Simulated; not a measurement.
Computed with DFT PBE, scalar-relativistic, plane waves, PAW. Settings: cutoff 420 eV, Γ-centred meshes spaced at most about 0.3 Å⁻¹, and about 0.25 Å⁻¹ or finer for metals (2π included), Gaussian smearing. No spin polarisation.

Temperature and zero-point effects are left out.

Two forms of HfTe3 were relaxed alike.

A.

Space group P6_3/mmc (No. 194). a = 5.153 Å, b = 5.153 Å, c = 9.480 Å, α = 90.00°, β = 90.00°, γ = 120.00°
| atom | site | symmetry | x | y | z |
| --- | --- | --- | --- | --- | --- |
| Hf | 2c | -6m2 | 0.3333 | 0.6667 | 0.2500 |
| Te | 2b | -6m2 | 0.0000 | 0.0000 | 0.2500 |
| Te | 4f | 3m. | 0.3333 | 0.6667 | 0.5827 |

B.

Space group Fm-3m (No. 225). a = 7.420 Å, b = 7.420 Å, c = 7.420 Å, α = 90.00°, β = 90.00°, γ = 90.00°
| atom | site | symmetry | x | y | z |
| --- | --- | --- | --- | --- | --- |
| Hf | 4a | m-3m | 0.0000 | 0.0000 | 0.0000 |
| Te | 4b | m-3m | 0.5000 | 0.0000 | 0.0000 |
| Te | 8c | -43m | 0.2500 | 0.7500 | 0.7500 |

Question: Which form is favoured at zero pressure, and by what margin per atom?

Answer: A is lower, by 252 meV/atom. A has the anti-Na3As type, space group P6_3/mmc (No. 194), 27.2 Å³/atom and no gap on its mesh; B has the BiF3 (D0_3) type, space group Fm-3m (No. 225), 25.5 Å³/atom and no gap. Counting Te atoms around Hf (those within 1.25 times the shortest such distance or 1.15 times the sum of covalent radii, 1.27 where that leaves under three; a plus sign parts nearer from farther groups), A has Hf 11 and B has Hf 8+6. The lower one is the more open, so pressure narrows the difference. In A, Hf has 3 Te at 2.97 Å, 2 Te at 3.15 Å and 6 Te at 3.37 Å; Te on a site of symmetry -6m2 is surrounded by 3 Hf at 2.97 Å and 6 Te at 3.37 Å; around Te on a site of symmetry 3m lie 1 Hf at 3.15 Å, 1 Te at 3.17 Å, 6 Te at 3.36–3.37 Å and 3 Hf at 3.37 Å. In B, around Hf lie 8 Te at 3.21 Å and 6 Te at 3.71 Å; Te on a site of symmetry m-3m is surrounded by 8 Te at 3.21 Å and 6 Hf at 3.71 Å; Te on a site of symmetry -43m has 4 Hf at 3.21 Å, 4 Te at 3.21 Å and 6 Te at 3.71 Å. Both come from invented guesses. The lowest form computed isn't among them: it has space group P2_1/m (No. 11), 30.8 Å³/atom, is reached from a Materials Project cell and lies 0.38 eV/atom below the best shown.

Spin–orbit coupling, which can matter for Hf and Te, is left out. Cells relaxed within their symmetry can be saddle points. Some structure types and database cells were kept out of the candidates from the start, so a known form may be missing.
